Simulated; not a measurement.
## Settings and field gradients in K₃B₆BrO₁₀

Cell: a measured structure from the Crystallography Open Database (COD) whose atoms were relaxed with PBE, the cell held.

Space group R3m:H (No. 160); a = 10.1252, c = 8.8687 Å, γ = 120.00°.

| site | Wyckoff | site symmetry | x | y | z |
| --- | --- | --- | --- | --- | --- |
| K | 9b | .m | 0.8466 | 0.6933 | 0.2154 |
| B4 | 9b | .m | 0.0872 | 0.1745 | 0.5457 |
| B7 | 9b | .m | 0.3007 | 0.1503 | 0.6608 |
| Br | 3a | 3m | 0.0000 | 0.0000 | 0.9990 |
| O11 | 3a | 3m | 0.0000 | 0.0000 | 0.5538 |
| O12 | 9b | .m | 0.1105 | 0.8895 | 0.3880 |
| O15 | 18c | 1 | 0.2338 | 0.2349 | 0.6245 |

One atom of each set is listed; the run and its k-mesh use a cell of 20 atoms with edges of 6.55, 6.55, 6.55 Å.

Reference run. The numbers come from a DFT calculation (PBE, plane waves and PAW, scalar-relativistic, 420 eV cutoff, Γ-centred 3×3×3 k-points, Fermi–Dirac smearing 0.02 eV).

It gives V_zz (10²¹ V/m²) O11 -13.67 (η 0.00), Br -3.24 (η 0.00), B7 2.45 (η 0.07), among others. Each of these runs changes the input as listed (caps on SCF iterations aside):

A. basis.ecutrho_ratio: not typed → 9; basis.ecutwfc: not typed → 450 eV
B. accuracy: not typed → low; magnetization: not typed → {spin_polarized: true}

Task: How does each run end, and how far do the gradients move?

Result: 

| run | O11 V_zz (η) | Br V_zz (η) | B7 V_zz (η) | largest change of a gradient tensor, all atoms | note |
| --- | --- | --- | --- | --- | --- |
| A | -13.70 (0.00) | -3.24 (0.00) | 2.45 (0.07) | 0.02 | converged |
| B | -13.67 (0.00) | -3.24 (0.00) | 2.45 (0.07) | 0.00 | converged |

Run A moves them most, on O12 (V_zz from 10.54 to 10.56).

Run A changes basis.ecutrho_ratio, basis.ecutwfc together, so the table can't tell their shares apart.

Timing: 3 timed runs behind this (inputs of 20 atoms) took 15 to 29 s of wall time each, on one thread of Intel Xeon 6975P-C (Granite Rapids). Launch command: `dft run input.yaml --threads 1 --pin off --max-ram 3072MiB --backend cpu --events-out ev --progress --plain --runs-dir out`. The hosts were shared with other jobs. The program was a development build.
